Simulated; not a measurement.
# InCl: the cost of one run

Program: an electronic-structure code. G0W0, plane waves. No spin polarisation and no zero-point or thermal motion.

## (1) Starting point

The cell was relaxed beforehand with r2SCAN+rVV10.

The symmetry is Cmcm (No. 63, orthorhombic); a = 4.190 Å, b = 12.117 Å, c = 4.432 Å in the conventional setting, 28.13 Å³ an atom. Around In lie 5 Cl at 2.81–3.12 Å; around Cl lie 5 In at 2.81–3.12 Å.

Structure file:

```cif
data_structure
_symmetry_space_group_name_H-M 'Cmcm'
_symmetry_Int_Tables_number 63
_cell_length_a 4.1896
_cell_length_b 12.1172
_cell_length_c 4.4321
_cell_angle_alpha 90.000
_cell_angle_beta 90.000
_cell_angle_gamma 90.000
_cell_volume 225.00
loop_
_atom_site_label
_atom_site_type_symbol
_atom_site_symmetry_multiplicity
_atom_site_Wyckoff_symbol
_atom_site_fract_x
_atom_site_fract_y
_atom_site_fract_z
_atom_site_occupancy
In1 In 4 c 0.00000 0.60743 0.75000 1
Cl1 Cl 4 c 0.50000 0.66039 0.25000 1
```

## (2) 182 empty bands, 80 eV

The input, input.yaml:

```yaml
crystal:
  lattice:
    - [2.0948042838, -6.0585960638, 0.0]
    - [2.0948042838, 6.0585960638, 0.0]
    - [0.0, 0.0, 4.4321112727]
  atoms:
    - { symbol: In, position: [0.3925670617, 0.6074329383, 0.75] }
    - { symbol: In, position: [0.6074329383, 0.3925670617, 0.25] }
    - { symbol: Cl, position: [0.8396088759, 0.1603911241, 0.25] }
    - { symbol: Cl, position: [0.1603911241, 0.8396088759, 0.75] }
kpoints:
  mp_grid: { grid: [4, 4, 4] }
hamiltonian:
  xc: r2scan
scf:
  occupations: { method: fixed }
gw:
  n_empty_bands: 182
  ecut_chi: 80
  qp_bands: [v2, c2]
  qp_kpoints: band_edges
  screening: { model: contour_deformation }
```

Launch:

```bash
> dft run input.yaml --threads 2 --pin off --max-ram 3686MiB --backend cpu --events-out ev --progress --plain --runs-dir out
```

**Question.** How long does this run take on 2 threads of Arm Neoverse N1, shared host, and how much memory does it need?

About 5.3 min, with a peak of 0.9 GiB.
